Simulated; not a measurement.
# A run on Te$_{2}$Mo that went wrong

Someone meant to compute Te$_{2}$Mo with r2SCAN, plane waves and PAW and wrote this input.

```yaml
crystal:
  lattice:
    - [6.3616090156, 0.0, 0.0]
    - [0.0, 3.48040306, 0.0]
    - [-0.0857412231, 0.0, 36.1758904685]
  atoms:
    - { symbol: Te, position: [0.07915213, 0.75, 0.44347268] }
    - { symbol: Te, position: [0.92084787, 0.25, 0.55652732] }
    - { symbol: Te, position: [0.5707489, 0.25, 0.45929642] }
    - { symbol: Te, position: [0.18134756, 0.25, 0.49746537] }
    - { symbol: Mo, position: [0.81865244, 0.75, 0.50253463] }
    - { symbol: Mo, position: [0.4292511, 0.75, 0.54070358] }
basis:
  ecutwfc: 500
kpoints:
  mp_grid: { grid: [6, 10, 1] }
hamiltonian:
  xc: r2scan
scf:
  occupations: { method: gaussian, width: 0.1 }
  max_iter: 68
output:
  forces: true
  stress: true
  eigenvalues: true
```

Command:

```bash
dft run input.yaml --threads 1 --pin off --max-ram 2560MiB --backend cpu --events-out ev --progress --plain --runs-dir out
```

Output, shortened (HF is the Harris–Foulkes energy, dr2 the density residual in eV):

```text
Pseudopotential: Te, paw, valence charge 16, recommended cutoff 500 eV (meta_gga)
Pseudopotential: Mo, paw, valence charge 14, recommended cutoff 500 eV (meta_gga)
Crystal: 6 atoms, lattice volume = 800.969 Å³
Basis set: ecut = 500 eV, 20359 PW (Γ), exchange–correlation on 192×108×1080 points (64 copies of the dense FFT grid, shifted against one another)
Bands: 56, of which v1, the nominal top of the filled ones, is band 46 counted from 1 (45 counted from 0)
Symmetry: 2 space group operations
Space group: Pm (ITA 6), of the structure as read, at distance tolerance 9.3e-5 Å
k-points: 24 of 60 (time reversal used)
PAW frozen core: Te, regenerated for the run's functional (the file was generated under x = pbe(κ = 0.804, μ = 0.2195), c = pbe(β = 0.0667))
PAW frozen core: Mo, regenerated for the run's functional (the file was generated under x = pbe(κ = 0.804, μ = 0.2195), c = pbe(β = 0.0667))
Initial density: superposition of atomic densities, corrected by the library's trained network
SCF iter   1: HF=-37907.492264 eV  Δρ=6.02e-3  dr2=7.17e-1  dr2_τ=6.17e-2
SCF iter   2: HF=-37907.560186 eV  Δρ=2.89e-3  dr2=8.19e-2  dr2_τ=1.56e-2
SCF iter   3: HF=-37907.556268 eV  Δρ=1.60e-3  dr2=4.43e-2  dr2_τ=9.99e-4
SCF iter   4: HF=-37907.552494 eV  Δρ=6.67e-4  dr2=8.33e-3  dr2_τ=2.38e-4
   ...
SCF iter   8: HF=-37907.552145 eV  Δρ=7.43e-6  dr2=4.53e-7  dr2_τ=6.45e-8
SCF iter   9: HF=-37907.552145 eV  Δρ=3.92e-6  dr2=1.73e-7  dr2_τ=9.49e-9
SCF iter  10: F=-37907.552145 eV  HF=-37907.552145 eV  Δρ=1.28e-6  dr2=1.64e-8  dr2_τ=9.46e-10
SCF 1 converged in 10 iterations: F = -37907.552145 eV  dr2 = 1.64e-8
SCF converged after 10 iterations
Free energy (F): -37907.552145 eV
E sigma→0 (E₀):  -37907.536503 eV
Entropy (-TS):   -0.031284 eV (-5.214 meV/atom)
Fermi energy:    -1.072768 eV
--- Forces (eV/Å), atoms counted from 1 ---
  atom   1  Te    -1.31873102     0.00000000    -5.22846204
  atom   2  Te    -2.78984805     0.00000000     3.43701965
  atom   3  Te     1.81639499     0.00000000     0.16779220
  atom   4  Te     2.76715732     0.00000000     2.48257362
  atom   5  Mo    -1.70064190     0.00000000     0.80472262
  atom   6  Mo     1.22571243     0.00000000    -1.66368531
--- Stress (GPa, compression-positive) ---
        0.376371       0.000000      -0.857685
        0.000000       0.247379       0.000000
       -0.857685       0.000000       2.974298
  P = ⅓ Tr σ = 1.1993 GPa (11.993 kbar)
```

**Question.** Which fault does the input hold?
A. A functional's name that the program doesn't know
B. An atom left out of the cell, with fixed occupations
C. A Hubbard U on a species that isn't in the cell
D. A key that the program doesn't know
E. Two atoms' positions swapped

**Answer.** E. Two unlike atoms sit on each other's sites. The cure is the atoms on their own sites.

The change to the input (which also takes the iteration limit of the reference run):

```diff
 crystal:
   atoms:
-    - { symbol: Te, position: [0.18134756, 0.25, 0.49746537] }
+    - { symbol: Te, position: [0.4292511, 0.75, 0.54070358] }
-    - { symbol: Mo, position: [0.4292511, 0.75, 0.54070358] }
+    - { symbol: Mo, position: [0.18134756, 0.25, 0.49746537] }
 scf:
-  max_iter: 68
```

With the mended input the run converges and gives no gap, a pressure of -0.01 GPa. The faulty run's energy lay 1.43 eV per atom higher.

Time of the mended run: 2.7 min on 1 thread of Intel(R) Xeon(R) Platinum 8488C (Sapphire Rapids), with other jobs on the host, peak memory 2.2 GiB.